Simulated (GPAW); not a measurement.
Runs of GPAW 26.7.0 on ScAs. The structure is cubic, space group Fm-3m (No. 225). The conventional cell has a = 5.464 Å, b = 5.464 Å, c = 5.464 Å, α = 90.00°, β = 90.00°, γ = 90.00°. As (site symmetry m-3m) is surrounded by 6 Sc at 2.73 Å. Sc (site symmetry m-3m) has 6 As at 2.73 Å as nearest neighbours. 

```csv
task,level,potentials or basis,spin,cell,k mesh,band path,band points,eigensolver,optimizer,fmax,gap on the mesh (eV),pressure (GPa),relaxed volume (Å³/atom)
band structure,RPBE,"the program's PAW data sets (release 1.2.1) made for this functional, pw",off,as given,8 × 8 × 8,"GXWKGLUWLK,UX",60,-,-,-,-,3.4,-
band structure,BLYP,"PAW data sets generated in the run's folder for this functional, pw",off,as given,8 × 8 × 8,"GXWKGLUWLK,UX",80,davidson,-,-,-,(a),-
relaxation of cell and atoms,PBEsol,"PAW data sets generated in the run's folder for this functional, pw",off,relaxed to 10 GPa,8 × 8 × 8,-,-,-,LBFGS,0.05 eV/Å,none,9.9,-
relaxation of cell and atoms,RPBE,"the program's PAW data sets (release 1.2.1) made for this functional, pw",off,relaxed,8 × 8 × 8,-,-,-,FIRE,0.05 eV/Å,none,-0.2,21.26
band structure,PBEsol,"PAW data sets generated in the run's folder for this functional, pw","SOC, no magnetisation",as given,6 × 6 × 6,"GXWKGLUWLK,UX",100,-,-,-,-,-2.4,-
relaxation of cell and atoms,BLYP,"PAW data sets generated in the run's folder for this functional, pw",off,relaxed,8 × 8 × 8,-,-,davidson,BFGS,0.05 eV/Å,none,0.2,21.48
relaxation of cell and atoms,PBEsol+D4,"PAW data sets generated in the run's folder for this functional, pw",off,relaxed,8 × 8 × 8,-,-,-,BFGS,0.05 eV/Å,none,0.2,19.43
band structure,r2SCAN,"GPAW PAW data sets (gpaw-data 1.2.1), pw",off,as given,8 × 8 × 8,"GXWKGLUWLK,UX",100,-,-,-,-,0.7,-
band structure,PBEsol,"PAW data sets generated in the run's folder for this functional, pw",off,as given,8 × 8 × 8,"GXWKGLUWLK,UX",80,-,-,-,-,-2.4,-
band structure,revPBE,"the program's PAW data sets (release 1.2.1) made for this functional, pw",off,as given,8 × 8 × 8,"GXWKGLUWLK,UX",100,-,-,-,-,(b),-
relaxation of cell and atoms,LDA,"the program's PAW data sets (release 1.2.1) made for this functional, pw",off,relaxed to 1 GPa,8 × 8 × 8,-,-,-,LBFGS,0.05 eV/Å,none,1.4,-
band structure,LDA,"the program's PAW data sets (release 1.2.1) made for this functional, pw",off,as given,8 × 8 × 8,"GXWKGLUWLK,UX",100,-,-,-,-,-5.2,-
```

Alike in all rows: cutoff (eV) 600; smearing fermi-dirac 0.05 eV.

Q: Estimate the missing entries.

A: (a) 4.7; (b) 2.7.

Caveats: the real-space grid changes only in steps as the cell moves (some runs); spin-orbit coupling was added after a scalar SCF, so levels and gaps hold it while energy, forces, pressure and moments don't (some runs); this program's spin-orbit splittings come out too wide for heavy elements (some runs); pairwise dispersion overbinds metals, which lowers pressure and volume (some runs); the PAW data sets were made with another functional, which shifts forces and pressure a little (some runs).

A k mesh can miss the band edges, and rows without SOC leave out spin-orbit coupling on As.

A gap of «none» marks a metal or a gap under the smearing width.

Runs at the PBE level aren't shown here.

Run times: 12 timed runs behind this (inputs of 2 atoms) took 36 s to 2.6 min of wall time each (median 48 s), on one thread of Arm Neoverse V2. Among them: RPBE band structure, 36 s; BLYP cell relaxation, 45 s; LDA band structure, 47 s; PBEsol cell relaxation, 53 s; PBEsol+D4 cell relaxation, 76 s; r2SCAN band structure, 2.6 min. This isn't a like-for-like benchmark. The hosts were shared, so the times are rough.
